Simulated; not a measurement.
The system is VSb2.

```
Sb V
1.0
    -3.27690    3.27690    2.81830
     3.27690   -3.27690    2.81830
     3.27690    3.27690   -2.81830
Sb V
4 2
Direct
  0.84432 0.65568 0.50000
  0.34432 0.84432 0.18864
  0.15568 0.34432 0.50000
  0.65568 0.15568 0.81136
  0.75000 0.75000 0.00000
  0.25000 0.25000 0.00000
```

| Item | Value |
| --- | --- |
| Program | unnamed code |
| Task | relaxation of cell and atoms |
| Functional | PBEsol |
| Potentials or basis | built-in PAW |
| Cutoff | 420 eV (not typed: the program's choice for these potentials) |
| k mesh | 6 × 6 × 6 |
| Occupations | fermi-dirac, width 0.05 eV |
| Spin | collinear spin, ferromagnetic start |
| Starting moments | [0.0, 0.0, 0.0, 0.0, 2.0, 2.0] μB |

At the start: volume 20.18 Å³/atom.

Task: How do energy, volume and symmetry change on relaxing?

Result: It ends after 5 steps and the volume is 19.49 Å³/atom (-3.4 %); space group I4/mcm (No. 140, to 0.05 Å); moment 0.00 μB per cell.

The path:
| step | energy change (eV) | largest force (eV/Å) | volume (Å³) |
| --- | --- | --- | --- |
| 1 | 0.0000 | 0.1715 | 121.05 |
| 2 | -0.0601 | 0.0044 | 117.36 |
| 3 | -0.0609 | 0.0151 | 116.94 |
| 4 | -0.0610 | 0.0000 | 116.94 |
| 5 | -0.0595 | 0.0000 | 116.94 |

Final structure:
```
Sb V
1.0
    -3.25785    3.25785    2.75451
     3.25785   -3.25785    2.75451
     3.25785    3.25785   -2.75451
Sb V
4 2
Direct
  0.84293 0.65707 0.50000
  0.34293 0.84293 0.18587
  0.15707 0.34293 0.50000
  0.65707 0.15707 0.81413
  0.75000 0.75000 0.00000
  0.25000 0.25000 0.00000
```

Caveat: the plane-wave basis is chosen anew once the cell has moved, so the energies of steps on either side of that aren't comparable; the PAW data sets come from PBE, with cores solved anew for the run's functional, which leaves a small shift of forces and pressure; the starting moments weren't kept.

The PBEsol cell relaxation behind this (6 atoms in its input) needed 3.4 min of wall time on 2 threads of Arm Neoverse N1, with a peak memory of 0.64 GiB. Launch command: `dft run input.yaml --threads 2 --pin off --max-ram 5632MiB --backend cpu --events-out ev --progress --plain --runs-dir out`. The host was shared, so the time is rough. The program was a development build.
